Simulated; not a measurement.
**K$_{4}$HgP$_{2}$: the gap from level to level**

A database entry relaxed whole under r2SCAN at zero pressure (R-3m, No. 166):

```yaml
crystal:
  lattice:
    - [2.82750, 1.63246, 9.03755]
    - [-2.82750, 1.63246, 9.03755]
    - [0.00000, -3.26492, 9.03755]
  atoms:
    - { symbol: K, position: [0.38992, 0.38992, 0.38992] }
    - { symbol: K, position: [0.61008, 0.61008, 0.61008] }
    - { symbol: K, position: [0.20710, 0.20710, 0.20710] }
    - { symbol: K, position: [0.79290, 0.79290, 0.79290] }
    - { symbol: Hg, position: [0.00000, 0.00000, 0.00000] }
    - { symbol: P, position: [0.08823, 0.08823, 0.08823] }
    - { symbol: P, position: [0.91177, 0.91177, 0.91177] }
```

Its volume is 35.76 Å³ an atom, -0.1 % against the entry's 35.78, a cell as deposited in COD (1989).

Single points on this cell with plane-wave PAW DFT (r2SCAN 500 eV, hybrids 420 eV; fermi-dirac occupations of width 0.020 eV; no moments): r2SCAN on a 6×6×6 Γ-centred mesh; r2SCAN with spin-orbit coupling on a 4×4×4 Γ-centred mesh; HSE06 on a 4×4×4 Γ-centred mesh; PBE0 on a 4×4×4 Γ-centred mesh.

Question: How do gap, pressure and charges move from level to level?

Answer: The runs give:

```json
{"level": "r2SCAN", "gap (eV), or kind": "1.29", "pressure (GPa)": "0.0", "Bader charge of K (e)": "+0.76", "Bader charge of Hg (e)": "-0.34", "Bader charge of P (e)": "-1.35"}
{"level": "r2SCAN with spin-orbit coupling", "gap (eV), or kind": "1.30", "pressure (GPa)": "-0.2", "Bader charge of K (e)": "+0.76", "Bader charge of Hg (e)": "-0.37", "Bader charge of P (e)": "-1.34"}
{"level": "HSE06", "gap (eV), or kind": "1.62", "pressure (GPa)": "0.2", "Bader charge of K (e)": "+0.76", "Bader charge of Hg (e)": "-0.30", "Bader charge of P (e)": "-1.36"}
{"level": "PBE0", "gap (eV), or kind": "2.26", "pressure (GPa)": "0.1", "Bader charge of K (e)": "+0.76", "Bader charge of Hg (e)": "-0.30", "Bader charge of P (e)": "-1.37"}
```

Under r2SCAN the gap is 1.29 eV, over mesh and band path. HSE06 moves it by +0.33 eV and PBE0 by +0.97 eV; PBE0 keeps its exact exchange at long range, which widens the gap over HSE06's by 0.64 eV on their common mesh. Spin-orbit coupling moves the r2SCAN gap by +0.01 eV.

Caveats: the relaxation kept the start's symmetry; HSE06 is read on its mesh and at the zone's corners, PBE0 on its mesh alone; hybrid pressures are good to a few tenths of a GPa; pressure is positive in compression.

Run times: 5 timed runs behind this (inputs of 7 atoms) needed 65 s to 6.8 min of wall time each (median 3 min), on 2 threads of Arm Neoverse V2. Launch command: `dft run input.yaml --threads 2 --pin off --max-ram 5632MiB --backend cpu --events-out ev --progress --plain --runs-dir out`. The hosts were shared, so the times are rough. The program was a development build.
